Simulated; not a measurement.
**InPd3: equation of state with PBE**

Crystal: InPd3.

```
In Pd
1.0
    -2.06615    2.06615    3.75950
     2.06615   -2.06615    3.75950
     2.06615    2.06615   -3.75950
In Pd
1 3
Direct
  0.00000 0.00000 0.00000
  0.50000 0.50000 0.00000
  0.25000 0.75000 0.50000
  0.75000 0.25000 0.50000
```

The cell comes from a database or a generator and needn't be the stable form of this composition.

* Program: an electronic-structure code
* Task: equation of state
* Functional: PBE
* Potentials or basis: built-in PAW
* Cutoff: 420 eV
* Density cutoff: 1680 eV
* k mesh: 9 × 9 × 9
* Occupations: fermi-dirac, width 0.05 eV
* Spin: no spin polarisation

The equilibrium volume is 16.47 Å³/atom. The bulk modulus at fixed shape and positions is 144 GPa. The pressure derivative of the bulk modulus is 5.4.

Energy against volume, from the lowest point:
| volume (Å³/atom) | energy (meV/atom) |
| --- | --- |
| 15.086 | 62.32 |
| 15.407 | 35.01 |
| 15.728 | 16.15 |
| 16.049 | 4.78 |
| 16.370 | 0.00 |
| 16.691 | 1.06 |
| 17.012 | 7.26 |

All runs of the series together: 30 s on 2 threads of Arm Neoverse V2 (shared host).

Caveat: the cell was scaled at fixed shape and fractional positions, which overstates the stiffness of a crystal with free parameters, most of all of layers and chains.
